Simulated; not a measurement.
As2Ru (Anduoite):

```
Ru As
1.0
     5.42790    0.00000    0.00000
     0.00000    6.18340    0.00000
     0.00000    0.00000    2.96850
Ru As
2 4
Cartesian
  2.7140 3.0917 1.4843
  0.0000 0.0000 0.0000
  1.7912 5.3585 1.4843
  3.6367 0.8249 1.4843
  4.5052 3.9166 0.0000
  0.9227 2.2668 0.0000
```

* Program: an electronic-structure code
* Task: relaxation of cell and atoms
* Functional: r2SCAN
* Potentials or basis: built-in PAW
* Cutoff: 500 eV (not typed: the program's choice for these potentials)
* k mesh: 5 × 5 × 9
* Occupations: fermi-dirac, width 0.05 eV
* Spin: no spin polarisation

At the start: volume 16.61 Å³/atom.

Q: Where does the relaxation end?

A: It ends after 6 steps and the volume is 16.86 Å³/atom (+1.5 %); space group Pnnm (No. 58, to 0.05 Å).

Step by step:
```csv
step,energy change (eV),largest force (eV/Å),volume (Å³)
1,0.0000,0.0164,99.63
2,-0.0127,0.0092,101.17
3,-0.0129,0.0106,101.13
4,-0.0129,0.0120,101.15
5,-0.0129,0.0001,101.15
6,-0.0134,0.0001,101.15
```

Final structure:
```
CELL_PARAMETERS angstrom
5.43508 0.00000 0.00000
0.00000 6.20205 0.00000
0.00000 0.00000 3.00065
ATOMIC_POSITIONS crystal
Ru 0.50000 0.50000 0.50000
Ru 0.00000 0.00000 0.00000
As 0.32916 0.86675 0.50000
As 0.67084 0.13325 0.50000
As 0.82916 0.63325 0.00000
As 0.17084 0.36675 0.00000
```

Caveat: the plane-wave basis is chosen anew once the cell has moved, so the energies of steps on either side of that aren't comparable; the PAW data sets come from PBE, with cores solved anew for the run's functional, which leaves a small shift of forces and pressure.

Timing: the r2SCAN cell relaxation behind this (6 atoms in its input) needed 94 s (wall time) on 2 threads of Intel Xeon Platinum 8375C (Ice Lake), with a peak memory of 0.81 GiB. Launch command: `dft run input.yaml --threads 2 --pin off --max-ram 5632MiB --backend cpu --events-out ev --progress --plain --runs-dir out`. The host was shared, and the program was a development build.
